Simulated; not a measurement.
How much do the gradients of KH4O2F depend on the method?

Cell: a Materials Project structure (computed, not necessarily an observed phase).

```cif
data_KH4O2F
_symmetry_space_group_name_H-M 'Pmc2_1'
_symmetry_Int_Tables_number 26
_cell_length_a 4.1265
_cell_length_b 5.1936
_cell_length_c 8.8560
_cell_angle_alpha 90.000
_cell_angle_beta 90.000
_cell_angle_gamma 90.000
loop_
_atom_site_label
_atom_site_type_symbol
_atom_site_symmetry_multiplicity
_atom_site_Wyckoff_symbol
_atom_site_fract_x
_atom_site_fract_y
_atom_site_fract_z
K K 2 b 0.5000 0.6083 0.5000
H3 H 4 c 0.3101 0.9008 0.1801
H5 H 2 a 0.0000 0.2259 0.2918
H6 H 2 a 0.0000 0.1393 0.4627
O11 O 2 b 0.5000 0.7971 0.2115
O12 O 2 a 0.0000 0.2921 0.3963
F F 2 a 0.0000 0.0924 0.1109
```

One atom of each set is listed.

First run. Level of theory: DFT, PBE, plane waves and PAW, scalar-relativistic, 420 eV cutoff, Γ-centred 6×5×3 k-points, Fermi–Dirac smearing 0.02 eV.

```json
{"site": "K", "V_zz (10²¹ V/m²)": "0.40", "η": "0.66"}
{"site": "H3", "V_zz (10²¹ V/m²)": "3.25", "η": "0.13"}
{"site": "H5", "V_zz (10²¹ V/m²)": "3.37", "η": "0.12"}
{"site": "H6", "V_zz (10²¹ V/m²)": "3.37", "η": "0.12"}
{"site": "O11", "V_zz (10²¹ V/m²)": "-13.27", "η": "0.84"}
{"site": "O12", "V_zz (10²¹ V/m²)": "-13.55", "η": "0.85"}
{"site": "F", "V_zz (10²¹ V/m²)": "1.22", "η": "0.13"}
```

Second run. The same atoms and settings, except that the functional is r2SCAN and the cutoff is 500 eV.

**Question.** Given the first result, estimate the second.

**Answer.** 

```json
{"site": "K", "V_zz": "0.45", "η": "0.48", "change of V_zz": "+0.05"}
{"site": "H3", "V_zz": "3.15", "η": "0.14", "change of V_zz": "-0.10"}
{"site": "H5", "V_zz": "3.27", "η": "0.13", "change of V_zz": "-0.10"}
{"site": "H6", "V_zz": "3.27", "η": "0.13", "change of V_zz": "-0.10"}
{"site": "O11", "V_zz": "-13.65", "η": "0.84", "change of V_zz": "-0.38"}
{"site": "O12", "V_zz": "-13.88", "η": "0.85", "change of V_zz": "-0.33"}
{"site": "F", "V_zz": "1.13", "η": "0.05", "change of V_zz": "-0.09"}
```

The largest change of V_zz is on O11, from -13.27 to -13.65. In per cent, |V_zz| changes by -3 on H, +2 to +3 on O, -7 on F (all sites that start above 0.5). Where |V_zz| stays above 0.1, η moves most on K, from 0.66 to 0.48.

The lattice is static: at room temperature water may turn and average the couplings of its hydrogen.
For the second run: The largest force is 0.5 eV/Å, so the atoms aren't at the calculated equilibrium and relaxing them would move these values.

Of two timed runs behind this (inputs of 16 atoms), the shorter needed 9.4 s of wall time and the longer 19 s, on one thread of AMD EPYC 9R45 (Zen 5). Launch command: `dft run input.yaml --threads 1 --pin off --max-ram 2560MiB --backend cpu --events-out ev --progress --plain --runs-dir out`. The hosts were shared, so the times are rough. The program was a development build.
